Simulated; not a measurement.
Crystal: GdPd3.

```
CELL_PARAMETERS angstrom
4.08000 0.00000 0.00000
0.00000 4.08000 0.00000
0.00000 0.00000 4.08000
ATOMIC_POSITIONS crystal
Gd 0.00000 0.00000 0.00000
Pd 0.50000 0.50000 0.00000
Pd 0.50000 0.00000 0.50000
Pd 0.00000 0.50000 0.50000
```

* Program: an electronic-structure code
* Task: relaxation of cell and atoms
* Functional: revPBE
* Dispersion: D3(BJ)
* Potentials or basis: built-in PAW
* Cutoff: 420 eV (not typed: the program's choice for these potentials)
* k mesh: 7 × 7 × 7
* Occupations: fermi-dirac, width 0.05 eV
* Spin: collinear spin, ferromagnetic start
* Starting moments: [7.0, 0.0, 0.0, 0.0] μB

At the start: volume 16.98 Å³/atom.

**Question.** Where does the relaxation end?

**Answer.** It ends after 4 steps and the volume is 16.70 Å³/atom (-1.7 %); space group Pm-3m (No. 221, to 0.05 Å); moment 7.04 μB per cell.

The path:
| step | energy change (eV) | largest force (eV/Å) | volume (Å³) |
| --- | --- | --- | --- |
| 1 | 0.0000 | 0.0000 | 67.92 |
| 2 | -0.0087 | 0.0000 | 66.85 |
| 3 | -0.0088 | 0.0000 | 66.79 |
| 4 | -0.0083 | 0.0000 | 66.79 |

Final structure:
```
Gd Pd
1.0
     4.05727    0.00000    0.00000
     0.00000    4.05727    0.00000
     0.00000    0.00000    4.05727
Gd Pd
1 3
Direct
  0.00000 0.00000 0.00000
  0.50000 0.50000 0.00000
  0.50000 0.00000 0.50000
  0.00000 0.50000 0.50000
```

Caveat: the plane-wave basis is chosen anew once the cell has moved, so the energies of steps on either side of that aren't comparable; without U or exact exchange the f levels are misplaced, which can close gaps and shift moments and volumes; the PAW data sets come from PBE, with cores solved anew for the run's functional, which leaves a small shift of forces and pressure.

Time and hardware: the revPBE+D3(BJ) cell relaxation behind this (4 atoms in its input) took 13 s on 2 threads of Intel Xeon Platinum 8488C (Sapphire Rapids), with a peak memory of 0.48 GiB. Launch command: `dft run input.yaml --threads 2 --pin off --max-ram 5632MiB --backend cpu --events-out ev --progress --plain --runs-dir out`. The host was shared, and the program was a development build.
